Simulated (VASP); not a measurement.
InCo3N:

```
In Co N
1.0
     3.82710    0.00000    0.00000
     0.00000    3.82710    0.00000
     0.00000    0.00000    3.82710
In Co N
1 3 1
Direct
  0.00000 0.00000 0.00000
  0.00000 0.50000 0.50000
  0.50000 0.00000 0.50000
  0.50000 0.50000 0.00000
  0.50000 0.50000 0.50000
```

The cell comes from a database or a generator and needn't be the stable form of this composition.

Program: VASP 6.6.1. Alike in all runs: task single point; level PBEsol; potentials or basis VASP PAW PBE potentials, release 64 (In_d, Co, N); cell as given; k mesh 5 × 5 × 5; cutoff (eV) 520; smearing fermi-dirac 0.05 eV. Hardware: 1 thread of AMD EPYC 9R45 96-Core Processor (Zen 5) (shared host).

Q: Order these runs on this cell by their wall time, lowest first.
A. spin collinear, antiferromagnetic start
B. spin collinear, ferromagnetic start
C. spin off
D. spin collinear, random start

A: C (10 s), B (22 s), D (68 s), A (160 s).
